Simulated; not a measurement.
# LaTe: the change of phonon heat capacity and phonon entropy with temperature

Harmonic phonon free energy (zero-point part included), entropy and heat capacity at constant volume from interpolated force constants; periodic cell, basis, potentials, k mesh and filling as listed. The results are calculated, by an electronic-structure code.

Structure of every row (space group Fm-3m, No. 225):
```
cell vectors (Å)
   0.0000     3.2180     3.2180
   3.2180     0.0000     3.2180
   3.2180     3.2180     0.0000
atoms (fractions of the cell vectors)
La  0.00000  0.00000  0.00000
Te  0.50000  0.50000  0.50000
```

Settings of every row: functional PBE; dispersion none; potentials PAW; wave cutoff 420 eV; density cutoff 1680 eV; k mesh 6x6x6; k shift 0x0x0; occupations fermi dirac; smearing width 0.05 eV; spin none; phonon method finite displacements; phonon supercell 2x2x2; dipole term of polar modes left out.

Limits: coarse k mesh, up to 40 meV an atom off; volume not checked for rest; no spin-orbit coupling, which can matter with elements this heavy.

```csv
row,temperature (K),phonon heat capacity (k_B/atom),phonon entropy (k_B/atom),phonon free energy (meV/atom)
1,160,2.78,3.727,-6.87
2,240,2.899,4.881,-36.78
3,320,2.942,5.722,-73.46
4,400,2.963,6.381,-115.26
5,480,2.974,6.922,-161.17
6,560,2.981,7.381,-210.52
7,640,?,?,?
8,720,2.988,8.131,-317.67
9,800,2.99,8.446,-374.84
10,880,2.992,8.731,-434.06
11,960,2.993,8.992,-495.17
```

Question: what phonon heat capacity and phonon entropy should row 7 give?

Worked fit of phonon heat capacity. At high temperature a harmonic heat capacity falls short of its limit by a term in 1/T², so take t = (100 K / T)². The shown rows have t = 0.39062, 0.17361, 0.09766, 0.0625, 0.0434, 0.03189, 0.01929, 0.01562, 0.01291, 0.01085. Least squares give phonon heat capacity = 2.9995 − 0.5933 × t + 0.0801 × t² k_B/atom; a straight line predicts inner rows, each left out in turn, worse (root mean square 0.0011 against 0.00028 k_B/atom). All shown rows lie on it to the printed digit. The constant, 2.9995 k_B/atom, is to be held against the harmonic limit of 3 k_B an atom. The withheld row has t = 0.02441, so the fit gives 2.9995 − 0.5933 × (0.02441) + 0.0801 × (0.02441)² = 2.985 k_B/atom.

The calculation gave 2.985 k_B/atom. The fit meets it to the printed digit.

Worked fit of phonon entropy. Entropy rises as the heat capacity times the change of ln T, so take t = ln(T / 300 K). The shown rows have t = -0.6286, -0.2231, 0.0645, 0.2877, 0.47, 0.6242, 0.8755, 0.9808, 1.0761, 1.1632. Least squares give phonon entropy = 5.5371 + 2.91744 × t + 0.04827 × t² k_B/atom; a straight line predicts inner rows, each left out in turn, worse (root mean square 0.013 against 0.0047 k_B/atom). The rows lie off it by 0.005, -0.008, -0.003, 0.001, 0.003, 0.004, 0.003, 0.001, -0.001, -0.004 (root mean square 0.0039 k_B/atom), a smooth pattern that one more power would take up: the form is only approximate. The slope at t = 0, 2.92 k_B/atom, estimates the heat capacity at 300 K. The withheld row has t = 0.7577, so the fit gives 5.5371 + 2.91744 × (0.7577) + 0.04827 × (0.7577)² = 7.775 k_B/atom.

The calculation gave 7.78 k_B/atom. The fit lies 0.005 k_B/atom (0.095 % of the column's range) below it; its largest miss of a shown row is 0.008 k_B/atom.

The other values of row 7: phonon free energy -262.81 meV/atom.

Run time: the run behind this (2 atoms in its input) took 2.7 min of wall time on one thread of Arm Neoverse V2. The host was shared, so the time is rough. The program was a development build.
